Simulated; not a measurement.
How much does the functional matter for the cell of ScCuO2?

The starting cell is an entry of the Crystallography Open Database, a measured cell (2002, 290 K):

```yaml
crystal:
  lattice:
    - [3.21460, 0.00000, 0.00000]
    - [-1.60730, 2.78393, 0.00000]
    - [0.00000, 0.00000, 11.38570]
  atoms:
    - { symbol: Sc, position: [0.00000, 0.00000, 0.50000] }
    - { symbol: Sc, position: [0.00000, 0.00000, 0.00000] }
    - { symbol: Cu, position: [0.33333, 0.66667, 0.25000] }
    - { symbol: Cu, position: [0.66667, 0.33333, 0.75000] }
    - { symbol: O, position: [0.33333, 0.66667, 0.08928] }
    - { symbol: O, position: [0.66667, 0.33333, 0.58928] }
    - { symbol: O, position: [0.33333, 0.66667, 0.41072] }
    - { symbol: O, position: [0.66667, 0.33333, 0.91072] }
```

Atoms and cell were relaxed at zero pressure with plane-wave PAW DFT (one set of PAW datasets, made under PBE, for all functionals; 420 eV, r2SCAN 500 eV; 12×12×4 Γ-centred mesh, fermi-dirac occupations of width 0.020 eV; no spin polarisation, no spin-orbit coupling, no dispersion correction), keeping the symmetry (P6_3/mmc, No. 194).

What cells do LDA, PBEsol, PBE, r2SCAN give?

The relaxed conventional cells:

```tsv
functional	a (Å)	c (Å)	volume (Å³/atom)
LDA	3.168	11.162	12.13
PBEsol	3.204	11.284	12.54
PBE	3.245	11.428	13.02
r2SCAN	3.219	11.346	12.72
the entry	3.215	11.386	12.74
```

LDA gives the smallest volume and PBE the largest, 7.4 % more, the usual order, since LDA overbinds and PBE's gradient terms loosen the lattice. Against the entry's volume: LDA -4.8 %, PBEsol -1.6 %, PBE +2.3 %, r2SCAN -0.1 %; r2SCAN comes nearest.

Caveats: each relaxation keeps the start's symmetry, so a distorted cell may lie lower; computed cells are at 0 K with fixed nuclei, while the entry holds thermal expansion, often some tenths of a per cent in volume and more in soft crystals.

Time and hardware: 5 timed runs behind this (inputs of 8 atoms) took 13 to 28 s of wall time each (median 20 s), on 2 threads of AMD EPYC 9R45 (Zen 5). Launch command: `dft run input.yaml --threads 2 --pin off --max-ram 5632MiB --backend cpu --events-out ev --progress --plain --runs-dir out`. The hosts were shared, and the program was a development build.
